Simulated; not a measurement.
Write the native input for the program that does the following.

```
Task                : phonons
Functional          : PBEsol
Potentials or basis : built-in PAW
Cutoff              : 420 eV (not typed: the program's choice for these potentials)
k mesh              : 7 × 7 × 7
Occupations         : fermi-dirac, width 0.05 eV
Spin                : no spin polarisation
```

AlRh:

```
Rh Al
1.0
     2.97732    0.00000    0.00000
     0.00000    2.97732    0.00000
     0.00000    0.00000    2.97732
Rh Al
1 1
Cartesian
  1.4887 1.4887 1.4887
  0.0000 0.0000 0.0000
```

The cell comes from a database or a generator and needn't be the stable form of this composition.

The input as run:

input.yaml

```yaml
crystal:
  lattice:
    - [2.97732247, 0.0, 0.0]
    - [0.0, 2.97732247, 0.0]
    - [0.0, 0.0, 2.97732247]
  atoms:
    - { symbol: Rh, position: [0.5, 0.5, 0.5] }
    - { symbol: Al, position: [0.0, 0.0, 0.0] }
hamiltonian:
  xc: pbesol
  pseudopotentials: { kind: paw }
kpoints:
  mp_grid: { grid: [7, 7, 7] }
scf:
  occupations: { method: fermi_dirac, width: 0.05 }
phonons:
  method: dfpt
```

Potentials or basis: built-in PAW.

Launch:

```sh
$ dft run input.yaml --threads 2 --pin off --max-ram 5632MiB --backend cpu --events-out ev --progress --plain --runs-dir out
```

Results of the run:

The band gap on the k mesh is none (metal or under the smearing width) and the highest phonon frequency at Γ is 284 cm⁻¹.

Wall time 1.8 s on 2 threads of Intel(R) Xeon(R) Platinum 8375C CPU @ 2.90GHz (Ice Lake), on a shared host, peak memory 0.41 GiB.
